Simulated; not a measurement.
**TaTiC2 (R-3m): electronic heat capacity and spin susceptibility from the density of states**

These are results of DFT PBE, scalar-relativistic, plane waves, PAW, not measurements.

Settings: cutoff 420 eV, Γ-centred mesh 15×15×15 on the computed 4-atom cell, Gaussian smearing of 0.10 eV; no spin polarisation.

Relaxed cell: R-3m, a = 3.122 Å, b = 3.122 Å, c = 15.236 Å, α = 90.00°, β = 90.00°, γ = 120.00°, 4 atoms in the primitive cell. Whether it is the stable form of this composition wasn't checked.

The density of states at the Fermi level is 1.216 states/eV in the cell of 4 atoms (1 formula unit; both spins, tetrahedra on a 23×23×23 mesh).

What Sommerfeld coefficient and Pauli susceptibility does this give?

Per formula unit N(E_F) = 1.216 states/eV. γ = (π²/3) k_B² N(E_F) N_A = 2.357 mJ/(mol K²) per state/eV, so γ = 2.9 mJ/(mol K²), a mole of formula units. χ_P = μ_B² N(E_F) N_A = 3.23×10⁻⁵ emu/mol per state/eV gives 3.9×10⁻⁵ emu/mol. This is the bare band result: a measured γ of the same phase is as a rule larger by a factor 1 + λ from phonons and spin fluctuations, the spin part of χ is larger by the Stoner factor, and a measured χ also holds orbital and core terms. N(E_F) at one energy is sensitive to the mesh where the density of states has sharp peaks.

Spin-orbit coupling is left out, which matters for the bands of heavy elements.

Cost: 1 run of about 2.2 core-minutes, on Intel Xeon Platinum 8175M (Skylake/Cascade Lake) (shared hosts).